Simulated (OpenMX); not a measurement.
Crystal: SiO2.

```
CELL_PARAMETERS angstrom
4.91656 0.00000 0.00000
-2.45828 4.25786 0.00000
0.00000 0.00000 5.43163
ATOMIC_POSITIONS crystal
Si 0.46880 0.00000 0.66667
Si 0.53120 0.53120 0.00000
Si 0.00000 0.46880 0.33333
O 0.73144 0.14454 0.45218
O 0.85546 0.58690 0.11885
O 0.41310 0.26856 0.78551
O 0.26856 0.41310 0.21449
O 0.58690 0.85546 0.88115
O 0.14454 0.73144 0.54782
```

The cell comes from a database or a generator and needn't be the stable form of this composition.

Base run:

```yaml
Program: OpenMX 3.8.5
Functional: PBE
Potentials_or_basis: OpenMX 2013 PBE set, Si7.0-s2p2d1, O6.0-s2p2d1, grid cutoff 400 Ry
k_mesh: 7 × 7 × 5
Occupations: fermi-dirac, width 0.05 eV
Spin: no spin polarisation
```

Its results: band gap on the k mesh 6.33 eV, indirect (least direct gap 6.65 eV); pressure 9.8 GPa; largest force 0.802 eV/Å.

**Question.** The run is repeated on the same cell with these changes: functional from PBE to LDA; potentials or basis from OpenMX 2013 PBE set, Si7.0-s2p2d1, O6.0-s2p2d1, grid cutoff 400 Ry to OpenMX 2013 LDA set, Si7.0-s2p2d1, O6.0-s2p2d1, grid cutoff 400 Ry. What comes out?

**Answer.** Band gap on the k mesh 6.14 eV, indirect (least direct gap 6.47 eV); pressure 2.0 GPa; largest force 0.450 eV/Å.

Caveats: the basis of atomic orbitals isn't converged, which shifts pressures, moduli and gaps; an odd mesh through Γ misses points on the zone boundary, where band edges often lie (some runs).

Not every run made on this cell is shown here.

Wall-clock times with 9 atoms in the input: LDA band structure, 3.3 min on one thread of Arm Neoverse V2; PBE single point, 3.7 min on one thread of Intel Xeon 6975P-C (Granite Rapids). Launch command: `openmx SiO2.dat -nt 1 > SiO2.std`. This isn't a like-for-like benchmark. The hosts were shared, so the times are rough.
